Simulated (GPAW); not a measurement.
The system is NbIr.

```
Ir Nb
1.0
     2.85035    0.00000    0.00000
     0.00000    2.85035    0.00000
     0.00000    0.00000    3.86100
Ir Nb
1 1
Direct
  0.00000 0.00000 0.00000
  0.50000 0.50000 0.50000
```

Base run:

| Quantity | Value |
| --- | --- |
| Program | GPAW 26.7.0 |
| Functional | revPBE |
| Potentials or basis | the program's PAW data sets (release 1.2.1) made for this functional |
| Cutoff | 600 eV |
| Basis | pw |
| k mesh | 9 × 9 × 7 |
| Occupations | fermi-dirac, width 0.05 eV |
| Spin | no spin polarisation |

Its results: band gap on the k mesh none (metal or under the smearing width); pressure 7.8 GPa.

The run is repeated on the same cell with these changes: functional from revPBE to LDA. What comes out?

Band gap on the k mesh none (metal or under the smearing width); pressure -8.9 GPa.

LDA binds more tightly than revPBE, so the same cell stands under less pressure.

Wall-clock times with 2 atoms in the input: LDA single point, 41 s; revPBE single point, 43 s. They ran on one thread of Arm Neoverse V1. This isn't a like-for-like benchmark. The hosts were shared, so the times are rough.
